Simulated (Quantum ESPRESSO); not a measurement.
Runs of Quantum ESPRESSO 7.5 on NiO2. The structure is monoclinic, space group C2/m (No. 12). The conventional cell has a = 4.875 Å, b = 2.814 Å, c = 4.802 Å, α = 90.00°, β = 109.55°, γ = 90.00°. Around Ni (site symmetry 2/m) lie 6 O at 1.92 to 1.95 Å. O (site symmetry m) is surrounded by 3 Ni at 1.92 to 1.95 Å. 

```csv
task,level,potentials or basis,cell,form of the LDA correlation,gap on the mesh (eV),pressure (GPa),moment (μB),largest force (eV/Å)
single point,PBEsol,GBRV 1.5 PBEsol,"atoms moved at random, drawn with an rms of 0.05 Å",-,0.63,-20.2,0.00,2.68
single point,PBEsol,GBRV 1.5 PBEsol,as given,-,0.71,-17.1,0.00,2.08
band structure,LDA,GBRV 1.5 LDA,as given,PZ81,0.66,-23.4,0.00,(a)
band structure,PBEsol,GBRV 1.5 PBEsol,as given,-,0.71,-17.1,0.00,2.08
```

Alike in all rows: spin collinear, ferromagnetic start; k mesh 11 × 11 × 6; cutoff (eV) 612; smearing fermi-dirac 0.05 eV.

Question: Estimate the missing entries.

Answer: (a) 2.38.

Caveats: so large a pressure means that the cell lies far from this level's equilibrium, or that cutoff or potentials fall short (some runs); forces of over 1 eV/Å show positions far from the minimum, so gaps and moduli don't describe the material at rest (some runs); an odd mesh through Γ misses points on the zone boundary, where band edges often lie (some runs).

Wall times with 3 atoms in the input: LDA band structure, 2 min; PBEsol band structure, 2 min; PBEsol single point (2 runs), 1.8 to 3.2 min each. They ran on 2 MPI ranks of Arm Neoverse V2. Launch command of the longest: `OMP_NUM_THREADS=1 mpirun -n 2 pw.x -nk 2 -in pw.in > pw.out`. This isn't a like-for-like benchmark. The hosts were shared with other jobs, which can slow a run.
